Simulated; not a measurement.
**InSb: a line through an energy map**

The task here is to estimate one member of a computed series from the others.

Program: an electronic-structure code. Level of theory: DFT PBE, scalar-relativistic, plane waves, PAW. These are calculated values, not measurements.

14 further runs of the same task are left out: 14 set aside as unsound or not needed. Runs told in other sessions of the task aren't counted.

**Starting point**

The structure is orthorhombic, space group Pmm2 (No. 25). The conventional cell has a = 3.091 Å, b = 6.234 Å, c = 3.091 Å, α = 90.00°, β = 90.00°, γ = 90.00°. In (site symmetry mm2) is surrounded by 4 In at 3.09 Å and 2 Sb at 3.12 Å. Sb (site symmetry mm2) is surrounded by 4 Sb at 3.09 Å and 2 In at 3.12 Å.

Structure file:

```cif
data_structure
_symmetry_space_group_name_H-M 'Pmm2'
_symmetry_Int_Tables_number 25
_cell_length_a 3.0909
_cell_length_b 6.2337
_cell_length_c 3.0909
_cell_angle_alpha 90.000
_cell_angle_beta 90.000
_cell_angle_gamma 90.000
_cell_volume 59.55
loop_
_atom_site_label
_atom_site_type_symbol
_atom_site_symmetry_multiplicity
_atom_site_Wyckoff_symbol
_atom_site_fract_x
_atom_site_fract_y
_atom_site_fract_z
_atom_site_occupancy
In1 In 1 a 0.00000 0.00000 0.12418 1
Sb1 Sb 1 b 0.00000 0.50000 0.12582 1
```

It goes back to an entry of the Materials Project, which need not be the stable form.

This cell was relaxed beforehand with the same method: volume 29.78 Å³/atom, gap on the mesh none (metal).

**Plan of the line**

Atoms count from 1 in the order of the input.

The energy is mapped over a free internal coordinate and the cell.

The axes are (1) shift of Sb2 along [0 0 1], its symmetry partners moved as symmetry demands (measured in the relaxed cell): 7 values from −0.15 Å; (2) volume per atom at fixed shape: 7 values from 27.39 to 32.16 Å³.

Nothing else is relaxed (all other coordinates fixed). Energies count from the relaxed crystal. Points are written as (first, second).

Set-up of the first run:

input.yaml reads:

```yaml
crystal:
  lattice:
    - [3.006174911, 0.0, 0.0]
    - [0.0, 6.0628772924, 0.0]
    - [0.0, 0.0, 3.0061335871]
  atoms:
    - { symbol: In, position: [0.0, 0.0, 0.1241832772] }
    - { symbol: Sb, position: [0.0, 0.5, 0.077286442] }
basis:
  ecutwfc: 420
kpoints:
  mp_grid: { grid: [14, 8, 14] }
hamiltonian:
  xc: pbe
  pseudopotentials: { kind: paw, paw: { folder: soft_1 } }
scf:
  occupations: { method: gaussian, width: 0.15 }
output:
  forces: true
  stress: true
  eigenvalues: true
```

The run is started by

```
> dft run input.yaml --threads 2 --pin off --max-ram 4096MiB --backend cpu --events-out ev --progress --plain --runs-dir out
```

Steps of the session up to this table: Grid point (−0.15 Å, 27.39 Å³); Grid point (−0.15 Å, 28.19 Å³); Point (−0.15 Å, 28.98 Å³); Point (−0.15 Å, 29.78 Å³); Grid point (−0.15 Å, 30.57 Å³); Grid point (−0.15 Å, 31.36 Å³); Grid point (−0.15 Å, 32.16 Å³).

One of the session's tables, all rows but one given; the rest of the session is left out.

It belongs to the step «The line in numbers». 

```
volume per atom at fixed shape (Å³)  energy (meV/atom)  slope (meV/atom per Å³)  pressure (GPa)  largest force on an atom (eV/Å)
                              27.39               30.3                    −27.5             4.4                            0.001
                              28.19               12.8                    −16.8             2.7                            0.002
                              28.98                3.2                     −7.7             1.2                            0.004
                              29.78               0.22                      0.1             0.0                            0.006
                              30.57                3.0                      6.7            −1.1                            0.008
                              31.36                  ?                        ?               ?                                ?
                              32.16               22.3                     17.1            −2.7                            0.010
```

**Question.** Estimate the row for volume per atom at fixed shape (Å³) = 31.36.

Worked estimate for «energy (meV/atom)». A straight line through the neighbours (30.57, 3.0) and (32.16, 22.3) gives 3.0 + (22.3 − 3.0) × (31.36 − 30.57) / (32.16 − 30.57) = 12.6; a parabola fitted to 3 rows on both sides gives 10.3.

As computed: energy (meV/atom): 10.6; slope (meV/atom per Å³): 12.3; pressure (GPa): −2.0; largest force on an atom (eV/Å): 0.009. In «energy (meV/atom)» the line misses by +2.0 and the parabola by -0.3.

Energies count from the relaxed crystal. Slopes come from the forces (and the stress, where the cell changes), not from differences of energies.

In words: Of the points computed the energy is lowest at 29.78 Å³, 0.22 meV/atom from the zero. V·d²E/dV² there is about 43 GPa, a bulk modulus under this line's constraint. The highest point computed, at 27.39 Å³, lies 30.1 meV/atom above the lowest. With the other coordinates free, the energies away from the reference would be the same or lower.

Timing: 8 of the runs behind this (inputs of 2 atoms) needed 17 s to 15 min of wall time each (median 18 s), on 2 threads of Arm Neoverse V1. The hosts were shared, and the program was a development build.
